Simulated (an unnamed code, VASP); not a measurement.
MgSe: VASP beside the unnamed code

```
Mg Se
1.0
     4.51547    0.00000    0.00000
    -2.25774    3.91051    0.00000
     0.00000    0.00000    6.78303
Mg Se
2 2
Direct
  0.66667 0.33333 0.49761
  0.33333 0.66667 0.99761
  0.66667 0.33333 0.87739
  0.33333 0.66667 0.37739
```

Change from the starting cell: normal strain along x +0.0700, normal strain along y +0.0700.

Alike in both runs: task single point; functional PBEsol; k mesh 6 × 6 × 4; occupations gaussian, width 0.05 eV; no spin polarisation.

```csv
,VASP,unnamed code
version,VASP 6.6.1,unnamed code
potentials or method,"VASP PAW PBE potentials, release 64 (Mg, Se)","scalar-relativistic, plane waves, PAW"
plane-wave cutoff (eV),520,520
valence electrons in the cell,16,52
```

|  | VASP | unnamed code | unnamed code less VASP |
| --- | --- | --- | --- |
| gap on the k mesh at the Fermi level (eV) | 1.91 | 1.91 | +0.002 |
| least direct gap on the mesh (eV) | 1.91 | 1.91 | +0.002 |
| pressure (GPa) | -4.7 | -4.7 | +0.04 |
| largest component of the traceless stress (GPa) | 2.59 | 2.57 | -0.020 |
| rms of the force components (eV/Å) | 0.162 | 0.162 | -0.0002 |

Atom by atom the forces differ by 0.000 eV/Å (rms over components). The two sets of potentials don't hold the same shells in valence.

Caveats: the PAW data sets were made with another functional, which shifts forces and pressure a little (VASP).

Time and hardware:

|  | VASP | unnamed code |
| --- | --- | --- |
| wall time | not given | 7 s |
| run on | 1 core | 1 thread |
| processor | Intel Xeon 6975P-C (Granite Rapids) | Arm Neoverse V1 |
| launch command | `mpirun -np 1 vasp_std > vasp.out` | `dft run input.yaml --threads 1 --pin off --max-ram 2048MiB --backend cpu --events-out ev --progress --plain --runs-dir out` |

Each run was timed once on a shared host, so it is rough. A time includes anything else that the run computed. The unnamed code was a development build.
